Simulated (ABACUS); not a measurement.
Write the native input for ABACUS 3.10.1 that does the following.

```yaml
Task: single point
Functional: PBEsol
Potentials_or_basis: PseudoDojo NC SR 0.4.1 PBEsol standard
Cutoff: 490 eV
Density_cutoff: 1959 eV
Basis: plane waves
k_mesh: 12 × 12 × 11
Occupations: fermi-dirac, width 0.05 eV
Spin: no spin polarisation
Radial_cutoff_of_the_potentials_pseudo_rcut: 7 bohr
SCF_threshold_on_the_density: 1e-08
Max_SCF_steps: 100
Eigensolver: dav
Mixing: broyden
Mixing_share: 0.7
Symmetry_key: 1
Bands: 6
```

Si:

```xyz
1
Lattice="2.6205 0.0000 0.0000 -1.3103 2.2695 0.0000 0.0000 0.0000 2.4664" Properties=species:S:1:pos:R:3 pbc="T T T"
Si    0.0000    0.0000    0.0000
```

This isn't the form of Si at room conditions, which is diamond.

These files were run (other wordings do the same):

INPUT

```
INPUT_PARAMETERS
suffix              Si
calculation         scf
basis_type          pw
pseudo_dir          ./
symmetry            1
dft_functional      pbesol
ecutwfc             36
pseudo_rcut         7
nspin               1
nbands              6
ks_solver           dav
smearing_method     fd
smearing_sigma      0.00367493
scf_thr             1e-08
scf_nmax            100
mixing_type         broyden
mixing_beta         0.7
cal_force           1
cal_stress          1
kpar                4
```

STRU

```
ATOMIC_SPECIES
Si 28.0850 Si.upf

LATTICE_CONSTANT
1.8897261246

LATTICE_VECTORS
2.6205428149 0.0000000000 0.0000000000
-1.3102714075 2.2694566494 0.0000000000
0.0000000000 0.0000000000 2.4663543900

ATOMIC_POSITIONS
Direct

Si
0.0
1
0.0000000000 0.0000000000 0.0000000000 1 1 1
```

KPT

```
K_POINTS
0
Gamma
12 12 11 0 0 0
```

Potentials or basis: PseudoDojo NC SR 0.4.1 PBEsol standard, plane waves.

Run with:

```sh
$ OMP_NUM_THREADS=1 mpirun -np 4 abacus > log
```

It gave:

```json
{
  "Pressure": "0.4 GPa",
  "Band gap on the k mesh": "none (metal or under the smearing width)"
}
```

Wall time 1.1 s on 4 MPI ranks on Intel(R) Xeon(R) Platinum 8259CL CPU @ 2.50GHz (Skylake/Cascade Lake), with other jobs on the host, peak memory 0.2 GiB a rank.
